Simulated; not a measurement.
AlTlSe2 from LDA upwards

The starting cell is an entry of the Crystallography Open Database (1977):

```
Al Tl Se
1.0
    -4.06550    4.06550    3.16250
     4.06550   -4.06550    3.16250
     4.06550    4.06550   -3.16250
Al Tl Se
2 2 4
Direct
  0.75000 0.25000 0.50000
  0.25000 0.75000 0.50000
  0.25000 0.25000 0.00000
  0.75000 0.75000 0.00000
  0.66670 0.16670 0.83340
  0.16670 0.33330 0.50000
  0.33330 0.83330 0.16660
  0.83330 0.66670 0.50000
```

Atoms and cell were relaxed at zero pressure with plane-wave PAW DFT (one set of PAW datasets, made under PBE, for all functionals; 420 eV; 6×6×6 Γ-centred mesh, fermi-dirac occupations of width 0.020 eV; no spin polarisation, no spin-orbit coupling, no dispersion correction), keeping the symmetry (I4/mcm, No. 140).

Task: How do the functionals compare with each other and with the entry?

Result: The relaxed conventional cells:

| functional | a (Å) | c (Å) | volume (Å³/atom) | formation energy (eV/atom) |
| --- | --- | --- | --- | --- |
| LDA | 7.871 | 6.261 | 24.24 | -0.710 |
| PBEsol | 7.984 | 6.328 | 25.21 | -0.708 |
| PBE | 8.256 | 6.432 | 27.40 | -0.748 |
| the entry | 8.131 | 6.325 | 26.14 | – |

LDA gives the smallest volume and PBE the largest, 13.0 % more, the usual order, since LDA overbinds and PBE's gradient terms loosen the lattice. Against the entry's volume: LDA -7.2 %, PBEsol -3.5 %, PBE +4.8 %. No verdict is drawn from this: the entry is old or was flagged in a check, so the entry may be off as well as the functionals. The formation energies span 0.04 eV an atom, lowest under PBE.

Caveats: each relaxation keeps the start's symmetry, so a distorted cell may lie lower; computed cells are at 0 K with fixed nuclei, while the entry holds thermal expansion, often some tenths of a per cent in volume and more in soft crystals; no spin-orbit coupling, which moves formation energies of heavy elements; without dispersion the spacing of weakly bound layers is ill defined; formation energies are at zero smearing against the elements' usual phases under the same functional, gases as free molecules, uncorrected.

Cost: 4 timed runs behind this (inputs of 8 atoms) took 34 to 57 s of wall time each, on 2 threads of Intel Xeon Platinum 8375C (Ice Lake). Launch command: `dft run input.yaml --threads 2 --pin off --max-ram 5632MiB --backend cpu --events-out ev --progress --plain --runs-dir out`. The hosts were shared, and the program was a development build.
